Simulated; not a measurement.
Method: DFT PBE, scalar-relativistic, plane waves, PAW. All cells share a 420 eV cutoff and Γ-centred k meshes spaced at most 0.3 Å⁻¹ (0.19 for metals, 2π included).

Temperature and zero-point effects are left out. The comparison covers the computed candidates alone. The k mesh leaves about 4 meV/atom of noise in metals. Spin–orbit coupling is left out. No run is spin-polarised.

**Question.** Which is lower for Rb3Sb, the Na3As or the BiF3 (D0_3) structure, and by how much?

**Answer.** The Na3As structure, by 33 meV/atom. It takes 50.8 Å³/atom against 45.0.

**Question.** Which is lower for Rb3Sb, the A15 or the Na3As structure, and by how much?

**Answer.** The Na3As structure, by 50 meV/atom. It takes 50.8 Å³/atom against 46.0.

**Question.** Which is lower for Rb3Sb, the AlF3 or the BiF3 (D0_3) structure, and by how much?

**Answer.** The BiF3 (D0_3) structure, by 83 meV/atom. It takes 45.0 Å³/atom against 71.9.

Run times: 9 of the runs behind this (PBE cell relaxation; inputs of 2 to 8 atoms) took 4.4 s to 8.8 min of wall time each (median 57 s), on 1 to 4 threads of various Arm Neoverse and Intel Xeon processors (where recorded). Some hosts were shared, so the times are rough. The program was a development build.
